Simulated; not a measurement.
# Zn: the effect of functional

Zn:

```
CELL_PARAMETERS angstrom
-1.53701 1.53701 1.53701
1.53701 -1.53701 1.53701
1.53701 1.53701 -1.53701
ATOMIC_POSITIONS crystal
Zn 0.00000 0.00000 0.00000
```

This isn't the form of Zn at room conditions, which is hcp.

The cell isn't the ideal one: volume scaled by 0.94.

Alike in all runs:

```yaml
Program: an electronic-structure code
Task: single point
Potentials_or_basis: all-electron LAPW, scalar-relativistic
Cutoff: 266 eV (chosen from the basis error)
Basis_error_allowed: 0.001 eV/atom
k_mesh: 12 × 12 × 12
Occupations: fermi-dirac, width 0.05 eV
Spin: no spin polarisation
```

Q: One run gave: pressure -5.0 GPa. Which functional did it use?
A. r2SCAN
B. LDA
C. PBEsol

A: B.

```csv
functional,pressure (GPa)
LDA,-5.0
PBEsol,-1.4
r2SCAN,-0.9
```

Wall time of the runs: LDA single point, 4.3 s; PBEsol single point, 4.4 s; r2SCAN single point, 5.1 s. They ran on one thread of Arm Neoverse V1. This isn't a like-for-like benchmark. The hosts were shared with other jobs. The program was a development build.
